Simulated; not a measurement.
Least gaps of 7 solids at two levels of theory, each on its r2SCAN cell, computed with an electronic-structure code; one solid is withheld. Hybrids mostly run on coarser meshes. The set is drawn from solids with one anion, without Pb, Bi, Tl or Hg, whose band edges agree at both levels. (Simulation; spin polarisation is off.)

```tsv
solid	r2SCAN (eV)	HSE06 (eV)	edges, r2SCAN
ZnO (wurtzite)	1.24	2.53	Γ
SrTiO3 (Pm-3m)	2.26	3.32	R → Γ
BaO (rocksalt)	2.38	3.32	X
ZrO2 (P2_1/c)	4.15	5.21	Γ → Y₂
BaHfO3 (cubic perovskite)	4.19	5.18	R → Γ
ZrSiO4 (I4_1/amd)	5.24	6.45	Γ–Z (0.11) → (0.177, 0.344, 0.240)
```

(1) Fit a straight line y = a x + b, with x the r2SCAN gap and y the HSE06 gap.

(2) La₂O₃ (P-3m1) has an r2SCAN gap of 4.23 eV. Predict its HSE06 gap.

(3) Is the correction a rigid shift, or does it grow with the gap?

Answers

(1) n = 6, Σx = 19.460, Σy = 26.010, Σx² = 74.546, Σxy = 95.666. Then a = (nΣxy − ΣxΣy)/(nΣx² − (Σx)²) = 0.989 and b = (Σy − aΣx)/n = +1.127 eV. The standard error of a is 0.044, and the residuals are ZnO +0.18, SrTiO₃ -0.04, BaO -0.16, ZrO₂ -0.02, BaHfO₃ -0.09, ZrSiO₄ +0.14 eV.

(2) 0.989 × 4.23 + (1.127) = 5.31 eV; the run gives 5.29 eV. The miss, -0.02 eV, is within the scatter of the fitted rows (largest residual 0.18 eV).

(3) The slope, 0.989 ± 0.044, can't be told from one, so these rows are served by a rigid shift of +1.09 eV. The row-by-row corrections run from +0.94 to +1.29 eV.

Spin-orbit coupling is left out, which matters wherever the heavy atoms make up the band edges.

Where an edge lies off the special points, it is a point of the mesh or the k point where a search put PBE's edge or least direct gap, reused for the other functionals, whose own edges may lie a little apart.

Coordinates of k points refer to the reciprocal vectors of the primitive cell of the runs.

The meshes of the hybrids are coarse, so their gaps aren't converged to the digits shown.

Cost: 39 timed runs behind this (inputs of 2 to 15 atoms) took 1.2 s to 4.7 min of wall time each (median 17 s), on 2 to 4 threads of various AMD EPYC, Arm Neoverse and Intel Xeon processors, plus one NVIDIA H100 GPU for 6 of the runs. Among them: PBE band structure (7 runs), 1.2 to 16 s each on 2 to 4 threads, plus one NVIDIA H100 GPU for one of the runs; HSE06 single point (7 runs), 17 s to 4.7 min each on 2 to 4 threads, plus one NVIDIA H100 GPU for 2 of the runs. Each time covers all that its run computed. The hosts were shared, so the times are rough. The program was a development build.
